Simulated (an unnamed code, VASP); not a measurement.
## TaN: VASP and the unnamed code over several settings

```
CELL_PARAMETERS angstrom
2.91828 0.00000 0.00000
-1.45914 2.52731 0.00000
0.00000 0.00000 2.86365
ATOMIC_POSITIONS crystal
Ta 0.00000 0.00000 0.50000
N 0.66667 0.33333 0.00000
```

Change from the starting cell: volume scaled by 0.98.

Single points on this cell with VASP 6.6.1 and the unnamed code. Each row is one pair of runs. Alike in all rows: spin: off; k mesh: 10 × 10 × 9; smearing: fermi-dirac, width 0.05 eV; VASP's potentials, cutoff: VASP PAW PBE potentials, release 64 (Ta_pv, N), 520 eV.

| level | unnamed code's potentials, cutoff | gap on the k mesh at the Fermi level (eV), VASP | gap on the k mesh at the Fermi level (eV), the unnamed code | pressure (GPa), VASP | pressure (GPa), the unnamed code | largest component of the traceless stress (GPa), VASP | largest component of the traceless stress (GPa), the unnamed code |
| --- | --- | --- | --- | --- | --- | --- | --- |
| PBE | unnamed-code PAW, 420 eV | ? | none | ? | 12.2 | ? | 1.28 |
| r2SCAN | unnamed-code PAW, 500 eV | none | none | 9.1 | 7.3 | 1.19 | 1.02 |
| PBEsol | unnamed-code PAW, 420 eV | none | none | 3.2 | 2.4 | 0.49 | 0.34 |

Question: Fill in what VASP gave in row 1.

Answer: gap on the k mesh at the Fermi level (eV): none; pressure (GPa): 13.0; largest component of the traceless stress (GPa): 1.41.

A gap of «none» marks a metal or a gap that the smearing closes.

Caveats: the PAW data sets were made with another functional, which shifts forces and pressure a little (VASP); the pressure holds a Pulay correction of +0.5 GPa for the finite cutoff (unnamed code); the PAW data sets come from PBE, with cores solved anew for the run's functional, which leaves a small shift of forces and pressure (unnamed code).

Wall times: PBE single point in the unnamed code, 1.7 s on one thread; PBEsol single point in the unnamed code, 2 s on one thread; r2SCAN single point in the unnamed code, 2.8 s on 2 threads. They ran on various AMD EPYC, Arm Neoverse and Intel Xeon processors. Each time covers all that its run computed. The hosts were shared with other jobs. The unnamed code was a development build.
